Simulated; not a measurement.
Runs of the program on SnS. It takes space group Cmcm (No. 63, orthorhombic). The conventional cell has a = 4.148 Å, b = 11.480 Å, c = 4.177 Å, α = 90.00°, β = 90.00°, γ = 90.00°. Sn (site symmetry m2m) has 5 S at 2.63 to 2.96 Å as nearest neighbours. Around S (site symmetry m2m) lie 5 Sn at 2.63 to 2.96 Å. Measurements of this composition are mostly on another form, of space group No. 62.

```csv
task,level,spin,cell,k mesh,smearing,points for each segment of the path,gap on the mesh (eV),pressure (GPa),relaxed volume (Å³/atom),largest force (eV/Å)
single point,PBE,off,as given,7 × 7 × 7,gaussian 0.022 eV,-,0.85,-1.4,-,0.43
relaxation of cell and atoms,PBE,off,relaxed,7 × 7 × 7,fermi-dirac 0.05 eV,-,0.56,0.0,25.08,-
single point,PBE,off,as given,7 × 7 × 7,gaussian 0.017 eV,-,0.85,-1.4,-,0.43
band structure,PBE,"SOC, no magnetisation",as given,5 × 5 × 5,fermi-dirac 0.05 eV,14,-,-1.4,-,0.43
single point,PBE,off,as given,7 × 7 × 7,gaussian 0.024 eV,-,0.85,-1.4,-,0.43
single point,PBE,off,as given,7 × 7 × 7,gaussian 0.019 eV,-,0.85,-1.4,-,0.43
single point,PBE,off,as given,7 × 7 × 7,gaussian 0.021 eV,-,0.85,-1.4,-,0.43
relaxation of cell and atoms,revPBE+D4,off,relaxed,7 × 7 × 7,fermi-dirac 0.05 eV,-,0.31,0.0,(a),-
```

Alike in all rows: potentials or basis built-in PAW; cutoff (eV) 420.

**Question.** Estimate the missing entries.

**Answer.** (a) 23.01.

Caveats: odd divisions of the mesh miss points on the zone boundary, where band edges often lie, so the gap on the mesh can be too wide (some runs); spin-orbit coupling is left out, which moves the levels of the heavy elements (some runs); the cell was measured hot, at 905 K (some runs); the plane-wave basis is chosen anew once the cell has moved, so the energies of steps on either side of that aren't comparable (some runs); the PAW data sets come from PBE, with cores solved anew for the run's functional, which leaves a small shift of forces and pressure (some runs).

A k mesh can miss the band edges, and rows without SOC leave out spin-orbit coupling on Sn.

Wall time of the runs with 4 atoms in the input: PBE single point (5 runs), 4.8 to 7.2 s each; PBE cell relaxation, 30 s; revPBE+D4 cell relaxation, 42 s; PBE band structure with spin-orbit coupling, 1.8 min. They ran on 2 threads of Intel Xeon at 2.7 GHz. Launch command: `dft run input.yaml --threads 2 --pin off --max-ram 5632MiB --backend cpu --events-out ev --progress --plain --runs-dir out`. The times give a sense of scale, and aren't a controlled comparison. The hosts were shared, and the program was a development build.
